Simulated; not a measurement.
**Competing spin states in FeMoClO4**

```
Fe Mo Cl O
1.0
     6.68490    0.00000    0.00000
     0.00000    6.68490    0.00000
     0.00000    0.00000    5.08870
Fe Mo Cl O
2 2 2 8
Direct
  0.50000 0.00000 0.27040
  0.00000 0.50000 0.72960
  0.00000 0.00000 0.00000
  0.50000 0.50000 0.00000
  0.50000 0.00000 0.70910
  0.00000 0.50000 0.29090
  0.50000 0.71080 0.20670
  0.78920 0.00000 0.20670
  0.50000 0.28920 0.20670
  0.21080 0.00000 0.20670
  0.00000 0.78920 0.79330
  0.28920 0.50000 0.79330
  0.00000 0.21080 0.79330
  0.71080 0.50000 0.79330
```

Method: r2SCAN, PAW datasets, plane waves to 500 eV, 4×4×6 Γ-centred mesh, fermi-dirac occupations of width 0.050 eV. The atoms are fixed and numbered as listed; spin is collinear, without spin-orbit coupling.

The cycle has several fixed points for this cell. Moments (μB):

```json
{"state": "A", "Fe1": "0.00", "Fe2": "0.00", "other atoms together": "0.00", "size of the net moment a cell": "0.00"}
{"state": "B", "Fe1": "3.83", "Fe2": "3.83", "other atoms together": "1.31", "size of the net moment a cell": "10.00"}
{"state": "C", "Fe1": "3.82", "Fe2": "-3.82", "other atoms together": "0.00", "size of the net moment a cell": "0.00"}
```

Site moments are taken in small spheres that don't touch (radius about 0.4 of the atom's shortest bond), so those of the magnetic atoms read low, and they needn't add up to the net moment. State A was run without spin polarisation.

Question: What is the order in energy at zero smearing?

Answer: State C (antiparallel, compensated) is lowest; B (parallel moments) lies 1.5 meV above it, A (without moments) lies 351 meV above it, all counted an atom of the cell.

Question: Which states have a gap on the mesh, and what pressure does each exert on this cell?

Answer: A: no gap, -5.4 GPa; B: gap 1.33 eV, 1.4 GPa; C: gap 1.81 eV, 1.3 GPa (positive in compression). Moments take up room: without them the pressure is lower, so that state wants a smaller cell.

Question: Compare the parallel order B with the antiparallel order C.

Answer: Between B and C the moments keep their size (3.83 against 3.82 μB in the mean), so the difference mostly measures the exchange between the flipped sites: the antiparallel order gains 11 meV for each Fe atom. The nearest flipped pair stands 5.27 Å apart. No flipped pair shares an anion, so the coupling runs over more than one atom.

Question: What does magnetism gain here?

Answer: 351 meV an atom of the cell, or 2454 meV for each Fe atom, against state A, which has none. A run without spin would miss this and give wrong energies and forces. That state isn't the paramagnet, which keeps its moments, so this is no ordering energy.

The cell is that of a Crystallography Open Database entry, unchanged.

Caveats: only orders that fit this cell and collinear spins were tried, so the true order may need a larger cell or canted moments; atoms and cell are not relaxed, and each state would relax in its own way; semilocal functionals without U often misplace the states of 3d oxides, halides and chalcogenides; the k mesh is coarse, so differences of a few meV are uncertain where a state is a metal; one start a pattern, so a lower state of the same pattern may exist; the nearest magnetic pairs stand parallel in every state found, so their coupling isn't measured.
